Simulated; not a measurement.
What does the program print for the nuclei with this input?

The cell is a Materials Project structure (computed, not necessarily an observed phase).

```yaml
crystal:
  lattice:
    - [-4.4131724259, 4.4131724259, 4.4131724259]
    - [4.4131724259, -4.4131724259, 4.4131724259]
    - [4.4131724259, 4.4131724259, -4.4131724259]
  atoms:
    - { symbol: La, position: [0.60438051, 0.60438051, 0.60438051] }
    - { symbol: La, position: [0.5, 0.0, 0.39561949] }
    - { symbol: La, position: [0.0, 0.39561949, 0.5] }
    - { symbol: La, position: [0.39561949, 0.5, 0.0] }
    - { symbol: La, position: [0.0, 0.89561949, 0.5] }
    - { symbol: La, position: [0.89561949, 0.5, 0.0] }
    - { symbol: La, position: [0.5, 0.0, 0.89561949] }
    - { symbol: La, position: [0.10438051, 0.10438051, 0.10438051] }
    - { symbol: C, position: [0.80013095, 0.05013095, 0.75] }
    - { symbol: C, position: [0.94986905, 0.19986905, 0.75] }
    - { symbol: C, position: [0.25, 0.55013095, 0.30013095] }
    - { symbol: C, position: [0.30013095, 0.25, 0.55013095] }
    - { symbol: C, position: [0.75, 0.94986905, 0.19986905] }
    - { symbol: C, position: [0.19986905, 0.75, 0.94986905] }
    - { symbol: C, position: [0.69986905, 0.44986905, 0.25] }
    - { symbol: C, position: [0.44986905, 0.25, 0.69986905] }
    - { symbol: C, position: [0.55013095, 0.30013095, 0.25] }
    - { symbol: C, position: [0.25, 0.69986905, 0.44986905] }
    - { symbol: C, position: [0.75, 0.80013095, 0.05013095] }
    - { symbol: C, position: [0.05013095, 0.75, 0.80013095] }
kpoints:
  mp_grid: { grid: [6, 6, 6] }
scf:
  occupations: { method: fermi_dirac, width: 0.05 }
hamiltonian:
  xc: pbe
  pseudopotentials: { kind: paw, frozen_core: stored }
output:
  forces: true
  stress: true
  populations: true
  efg: { quadrupole_moments_barn: { La: 0.206 }, contact_densities: true }
```

```sh
dft run input.yaml --threads 1 --pin off --max-ram 2560MiB --backend cpu --events-out ev --progress --plain --runs-dir out
```

Of the output, the block on the nuclei alone is shown; the set-up, the SCF iterations, energies, forces and stress are cut. One atom of each set with nearly equal values is shown.

```
--- PAW observables at the nuclei: V_zz in 10²¹ V/m², potentials from the cell's mean, atoms counted from 1 ---
  atom   1  La V_zz =    -9.048241   η = 0.0000   by run symmetry: allowed   C_q = -45.0698 MHz
            electrostatic potential = -9877.190738 V   contact ρ = 2247068.010701 e/Å³
  atom   9  C  V_zz =    -4.585336   η = 0.1263   by run symmetry: allowed
            electrostatic potential = -420.860865 V   contact ρ = 870.073184 e/Å³
```

The run took 75 s of wall time (75 s of CPU time) and 0.72 GiB at its peak, on 1 thread of Arm Neoverse V2 (aarch64; 8 cores open to the job, memory cap 2.5 GiB, no GPU), a shared host with a load of 0.6 a core.

The largest force is 0.3 eV/Å, so the atoms aren't at the calculated equilibrium and relaxing them would move these values. With no gap above 0.1 eV, as in a metal, the gradients can converge slowly in k. Without spin–orbit coupling (the program notes it for La) the gradients can shift by some per cent, and by up to a factor of two, as the program warns.
